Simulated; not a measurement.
# Two runs on ZrOs

The cell is COD entry 1523503, as deposited and not checked against the literature; nothing was relaxed. The listed cell was then made from it by scaling, straining or moving an atom.

First run: DFT, PBE, all-electron PAW with datasets made for the crystal, scalar-relativistic.

Command: `dft run input.yaml --threads 1 --pin off --max-ram 2048MiB --backend cpu --events-out ev --progress --plain --runs-dir out` The run took 15 s on 1 thread of Intel(R) Xeon(R) 6975P-C (Granite Rapids), on a shared host, peak memory 0.77 GiB.

```yaml
crystal:
  lattice:
    - [3.207684229, 0.0, 0.0]
    - [0.0, 3.207684229, 0.0]
    - [0.0, 0.0, 3.207684229]
  atoms:
    - { symbol: Zr, position: [0.5, 0.5, 0.5] }
    - { symbol: Os, position: [0.0, 0.0, 0.0] }
kpoints:
  mp_grid: { grid: [13, 13, 13] }
scf:
  occupations: { method: fermi_dirac, width: 0.03 }
hamiltonian:
  xc: pbe
  pseudopotentials: { kind: all_electron, datasets: crystal }
output:
  forces: true
  stress: true
  eigenvalues: true
  efg: { contact_densities: true }
```

Result: converged; pressure 16.54 GPa; no gap on the k mesh; 11 SCF iterations.

Spin–orbit coupling is left out, though it moves levels of the heavy atoms by tenths of an eV or more.

The input is then changed:

```diff
@@ -8,7 +8,8 @@
     - { symbol: Os, position: [0.0, 0.0, 0.0] }
 kpoints:
-  mp_grid: { grid: [13, 13, 13] }
+  mp_grid: { grid: [20, 20, 20] }
 scf:
   occupations: { method: fermi_dirac, width: 0.03 }
+  mixing: { algorithm: anderson, beta: 0.05 }
 hamiltonian:
   xc: pbe
```

(1) What does the second run give?

Results:

(1) It converged; energy at zero smearing -2.0 meV/atom from the first run; pressure 16.59 GPa; no gap on the k mesh; 25 SCF iterations.
